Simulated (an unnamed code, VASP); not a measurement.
# Two plane-wave programs on TiS2

```xyz
3
Lattice="3.4120 0.0000 0.0000 -1.7060 2.9549 0.0000 0.0000 0.0000 5.6950" Properties=species:S:1:pos:R:3 pbc="T T T"
Ti   -0.0231    0.0120   -0.0027
S     1.7048    0.9230    4.3104
S    -0.0100    1.9641    1.3752
```

Change from the starting cell: atoms moved at random, drawn with an rms of 0.05 Å.

Alike in both runs: task band structure; functional PBE; dispersion D3(BJ); k mesh 9 × 9 × 5; occupations fermi-dirac, width 0.1 eV; no spin polarisation.

|  | VASP | unnamed code |
| --- | --- | --- |
| version | VASP 6.6.1 | unnamed code |
| potentials or method | VASP PAW PBE potentials, release 64 (Ti_sv_GW, S_GW) | unnamed-code PAW |
| plane-wave cutoff (eV) | 600 | 420 |
| valence electrons in the cell | 24 | 24 |

The unnamed code gave:

| Quantity | Value |
| --- | --- |
| dispersion energy (meV/atom) | -383.6 |

Estimate VASP's values.

dispersion energy (meV/atom): -383.5.

Time and hardware:

|  | VASP | unnamed code |
| --- | --- | --- |
| wall time | not given | 19 s |
| run on | 1 core | 1 thread |
| processor | Intel Xeon Platinum 8559C (Emerald Rapids) | Intel Xeon at 2.3 GHz |
| launch command | `python run.py` | `dft run input.yaml --threads 1 --pin off --max-ram 3584MiB --backend cpu --events-out ev --progress --plain --runs-dir out` |

Each time is that of a single run on a shared host, so it is rough. A time includes anything else that the run computed. The unnamed code was a development build.
